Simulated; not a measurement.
**NbP₂ (C2/m), random displacements**

Level of theory: DFT PBEsol, scalar-relativistic, plane waves, PAW. The runs took a 420 eV cutoff, a Γ-centred 16×16×8 mesh and Gaussian smearing (0.15 eV). No spin polarisation. Energies are free energies at this smearing, counted from the undisturbed cell; pressure is positive in compression.

The starting cell (relaxed at this level; it needn't be the usual structure):

```
Nb P
1.0
     4.40904   -1.62019    0.00910
     4.40904    1.62019    0.00910
    -3.63971    0.00000    6.55182
Nb P
2 4
Direct
  0.84074 0.84074 0.79995
  0.15926 0.15926 0.20005
  0.59721 0.59721 0.89865
  0.40279 0.40279 0.10135
  0.13438 0.13438 0.52592
  0.86562 0.86562 0.47408
```

The atoms are displaced (Å, in the unstrained cell):

```tsv
atom	ux	uy	uz
Nb1	0.134	-0.263	-0.135
Nb2	0.059	0.192	0.082
P3	-0.134	0.337	-0.777
P4	0.162	-0.012	0.296
P5	-0.485	-0.187	0.784
P6	0.264	-0.067	-0.250
```

Strain (Voigt, engineering shear): (0.0105, 0.0173, 0.0081, 0.0162, 0.0467, -0.0131).

What are the energy change, the stress and the forces?

ΔE = 1260.9 meV/atom; stress (xx, yy, zz, yz, xz, xy; compression positive) (42.65, 19.47, 0.77, -1.42, 1.09, -10.85) GPa.
```
atom Fx (eV/Å) Fy Fz
 Nb1      -8.74   6.85   0.87
 Nb2       1.12  -2.43  -0.81
  P3       5.73  -9.12   4.84
  P4      -0.88   0.85  -1.33
  P5       4.58   2.34  -2.85
  P6      -1.80   1.51  -0.71
```

Cost: 1 run of about 3.8 core-minutes, on Arm Neoverse V2 (shared hosts).